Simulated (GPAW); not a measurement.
CaO:

```xyz
2
Lattice="0.0000 2.4036 2.4036 2.4036 0.0000 2.4036 2.4036 2.4036 0.0000" Properties=species:S:1:pos:R:3 pbc="T T T"
Ca    0.0000    0.0000    0.0000
O     2.4036    2.4036    2.4036
```

The cell is a database's computed one.

| Quantity | Value |
| --- | --- |
| Program | GPAW 26.7.0 |
| Task | relaxation of cell and atoms |
| Functional | PBEsol |
| Dispersion | D3(BJ)+ATM |
| Potentials or basis | PAW data sets generated in the run's folder for this functional |
| Cutoff | 800 eV |
| Basis | pw |
| k mesh | 10 × 10 × 10 |
| Occupations | fermi-dirac, width 0.05 eV |
| Spin | no spin polarisation |

At the start: pressure -4.8 GPa; volume 13.89 Å³/atom.

Q: How do energy, volume and symmetry change on relaxing?

A: Over 3 steps the energy falls by 8.8 meV/atom and the volume is 13.27 Å³/atom (-4.4 %); space group Fm-3m (No. 225, to 0.05 Å).

Step by step:
```
step  energy change (eV)  largest force (eV/Å)  pressure (GPa)  volume (Å³)
   1              0.0000                0.0000           -4.82        27.77
   2             -0.0066                0.0000           -3.90        27.52
   3             -0.0175                0.0000            0.23        26.55
```

Final structure:
```
Ca O
1.0
     0.00000    2.36774    2.36774
     2.36774    0.00000    2.36774
     2.36774    2.36774    0.00000
Ca O
1 1
Direct
  0.00000 0.00000 0.00000
  0.50000 0.50000 0.50000
```

Caveat: the real-space grid changes only in steps as the cell moves.

Run time: the GPAW run behind this (2 atoms in its input) took 52 s on one thread of Arm Neoverse V2. The host was shared with other jobs.
